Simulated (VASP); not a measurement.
Write the native input for VASP 6.6.1 that does the following.

```yaml
Task: single point
Functional: PBEsol
Potentials_or_basis: VASP PAW PBE potentials, release 64 (Rb_sv, Cl)
Cutoff: 520 eV
k_mesh: 6 × 6 × 6
Occupations: gaussian, width 0.05 eV
Spin: no spin polarisation
Dipole_correction: no
Further_INCAR_settings: ALGO = Normal; EDIFF = 1e-06; NBANDS = 15
```

The structure of RbCl lies in POSCAR:

```
RbCl
1.0
    3.7785316896      0.0000000000      0.0000000000
    0.0000000000      3.7785316896      0.0000000000
    0.0000000000      0.0000000000      3.7785316896
Rb Cl
1 1
Direct
    0.0000000000      0.0000000000      0.0000000000
    0.5000000000      0.5000000000      0.5000000000
```

Measurements of this composition are mostly on another form, of space group No. 225.

The cell isn't the ideal one: strain -0.040 along x and y, -0.040 along z, atoms carried along.

The input as run:

INCAR

```
PREC = Accurate
ENCUT = 520
EDIFF = 1E-6
ISMEAR = 0
SIGMA = 0.05
LREAL = False
LASPH = True
NELM = 100
ALGO = Normal
ISIF = 2
LWAVE = False
LCHARG = True
GGA = PS
LELF = True
LVHAR = True
NBANDS = 15
```

KPOINTS

```
Automatic mesh
0
Gamma
  6 6 6
```

Potentials or basis: VASP PAW PBE potentials, release 64 (Rb_sv, Cl).

Run with:

```bash
$ cat potpaw_PBE.64/Rb_sv/POTCAR potpaw_PBE.64/Cl/POTCAR > POTCAR
$ mpirun -np 1 vasp_std > vasp.out
```

Results of the run:

```json
{
 "Pressure": "2.2 GPa",
 "Band gap on the k mesh": "5.36 eV, indirect (least direct gap 5.43 eV)"
}
```

Caveat: the PAW data sets were made with another functional, which shifts forces and pressure a little.

It took 6.3 s on 1 thread of Intel(R) Xeon(R) 6975P-C (Granite Rapids), on a shared host, peak memory 0.16 GiB.
